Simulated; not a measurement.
A plane-wave DFT run (scalar-relativistic PAW potentials unless the input names others): input and command.

```yaml
crystal:
  lattice:
    - [3.66455994, 0.0, 0.0]
    - [0.0, 3.66455994, 0.0]
    - [0.0, 0.0, 3.66455994]
  atoms:
    - { symbol: "Y", position: [0.5, 0.5, 0.5] }
    - { symbol: Au, position: [0.0, 0.0, 0.0] }
basis:
  ecutwfc: 420
kpoints:
  mp_grid: { grid: [12, 12, 12] }
hamiltonian:
  xc: pbe
scf:
  occupations: { method: gaussian, width: 0.1 }
  convergence: { dr2_threshold: 1.0e-16 }
  max_iter: 50
output:
  forces: true
  eigenvalues: true
  stress: true
```

```bash
dft run input.yaml --threads 1 --pin off --max-ram 1331MiB --backend cpu --events-out ev --progress --plain --runs-dir out
```

Abridged log:
```
Pseudopotentials: kind: paw
Pseudopotential: Y, paw, valence charge 11, recommended cutoff 420 eV (normal)
Pseudopotential: Au, paw, valence charge 19, recommended cutoff 420 eV (normal)
Functional definition: PBE
Crystal: 2 atoms, lattice volume = 49.211 Å³
Basis set: ecut = 420 eV, 949 PW (Γ), exchange–correlation on 50×50×50 points (8 copies of the dense FFT grid, shifted against one another)
Bands: 19, of which v1, the nominal top of the filled ones, is band 15 counted from 1 (14 counted from 0)
Symmetry: 48 space group operations
Space group: Pm-3m (ITA 221), of the structure as read, at distance tolerance 3.7e-5 Å
k-points: 84 of 1728
Initial density: superposition of atomic densities (neutral atoms: chi_scale 0, normalization atom), corrected by the library's trained network
Initial wavefunctions: pseudopotential atomic-orbital guess
Functional: x = pbe(κ = 0.804, μ = 0.21951497), c = pbe(β = 0.06672455)
SCF iter   1: F=—  HF=-16999.725673 eV  |F-HF|=—  |Δ(HF+E_count)|=         —  Δρ=2.03e-3  dr2=2.56e-3  ethr=1.77e-3  ⟨swp⟩=4.7  Hψ=6356  notcnv=0
SCF iter   2: F=—  HF=-16999.726836 eV  |F-HF|=—  |Δ(HF+E_count)|=   1.16e-3  Δρ=1.24e-3  dr2=1.08e-3  ethr=8.53e-6  ⟨swp⟩=2.1  Hψ=2856  notcnv=0
SCF iter   3: F=—  HF=-16999.726583 eV  |F-HF|=—  |Δ(HF+E_count)|=   2.54e-4  Δρ=3.00e-4  dr2=5.25e-5  ethr=3.59e-6  ⟨swp⟩=2.2  Hψ=2229  notcnv=0
SCF iter   4: F=—  HF=-16999.726560 eV  |F-HF|=—  |Δ(HF+E_count)|=   2.26e-5  Δρ=9.29e-5  dr2=2.95e-6  ethr=1.75e-7  ⟨swp⟩=2.4  Hψ=2445  notcnv=0
SCF iter   5: F=—  HF=-16999.726556 eV  |F-HF|=—  |Δ(HF+E_count)|=   3.72e-6  Δρ=1.54e-5  dr2=7.27e-8  ethr=9.82e-9  ⟨swp⟩=2.2  Hψ=2254  notcnv=0
SCF iter   6: F=—  HF=-16999.726556 eV  |F-HF|=—  |Δ(HF+E_count)|=   4.60e-8  Δρ=3.88e-6  dr2=7.21e-9  ethr=2.42e-10  ⟨swp⟩=2.0  Hψ=2481  notcnv=0
SCF iter   7: F=—  HF=-16999.726556 eV  |F-HF|=—  |Δ(HF+E_count)|=   2.18e-9  Δρ=6.80e-7  dr2=2.28e-10  ethr=2.40e-11  ⟨swp⟩=2.0  Hψ=2070  notcnv=0
SCF iter   8: F=—  HF=-16999.726556 eV  |F-HF|=—  |Δ(HF+E_count)|=  8.37e-11  Δρ=1.06e-7  dr2=5.49e-12  ethr=7.60e-13 (applied; sched 1.00e-12)  ⟨swp⟩=2.3  Hψ=2230  notcnv=0
SCF iter   9: F=—  HF=-16999.726556 eV  |F-HF|=—  |Δ(HF+E_count)|=  3.64e-12  Δρ=4.26e-8  dr2=8.00e-13  ethr=1.83e-14 (applied; sched 1.00e-12)  ⟨swp⟩=2.2  Hψ=2411  notcnv=0  defer=7
SCF iter  10: F=—  HF=-16999.726556 eV  |F-HF|=—  |Δ(HF+E_count)|=  3.64e-12  Δρ=8.12e-9  dr2=4.20e-14  ethr=2.67e-15 (applied; sched 1.00e-12)  ⟨swp⟩=2.0  Hψ=2417  notcnv=0  defer=10
SCF iter  11: F=—  HF=-16999.726556 eV  |F-HF|=—  |Δ(HF+E_count)|=  3.64e-12  Δρ=1.77e-9  dr2=1.31e-15  ethr=1.40e-16 (applied; sched 1.00e-12)  ⟨swp⟩=2.1  Hψ=2134  notcnv=0  defer=10
SCF iter  12: F=-16999.726556 eV  HF=-16999.726556 eV  |F-HF|=3.64e-12  |Δ(HF+E_count)|=    0.00e0  Δρ=2.92e-10  dr2=2.81e-17  ethr=1.00e-12  ⟨swp⟩=3.4  Hψ=3737  notcnv=0
SCF 1 converged in 12 iterations: F = -16999.726556 eV  dr2 = 2.81e-17
SCF converged after 12 iterations
Free energy (F): -16999.726556 eV
Harris-Foulkes:  -16999.726556 eV  (|F-HF|=3.64e-12)
Internal energy: -16999.723229 eV  (E = F + TS)
E sigma→0 (E₀):  -16999.724893 eV
Entropy (-TS):   -0.003327 eV (-1.664 meV/atom)
Fermi energy:    13.692024 eV
--- Forces (eV/Å), atoms counted from 1 ---
  atom   1  Y      0.00000000     0.00000000     0.00000000
  atom   2  Au     0.00000000     0.00000000     0.00000000
--- Stress (GPa, compression-positive) ---
       -3.850412       0.000000       0.000000
        0.000000      -3.850412       0.000000
        0.000000       0.000000      -3.850412
  P = ⅓ Tr σ = -3.8504 GPa (-38.504 kbar)
```

One setting here is needlessly strict: a threshold far tighter than needed (scf.convergence.dr2_threshold: not typed → 1e-16). It leaves the result as it was and can only cost iterations: the run converged in 12 SCF iterations (reference: 6) with an energy at zero smearing within 0.01 meV/atom of the reference's, pressure -3.85 GPa, largest force 0.000 eV/Å, no gap on the mesh. A reference run from the same start on usual settings converged with pressure -3.85 GPa, largest force 0.000 eV/Å, no gap on the mesh.

Timing: of two timed runs behind this (inputs of 2 atoms), the shorter took 8.4 s of wall time and the longer 11 s, on one thread (processor not recorded). Of these: PBE single point, 8.4 s. The program was a development build.
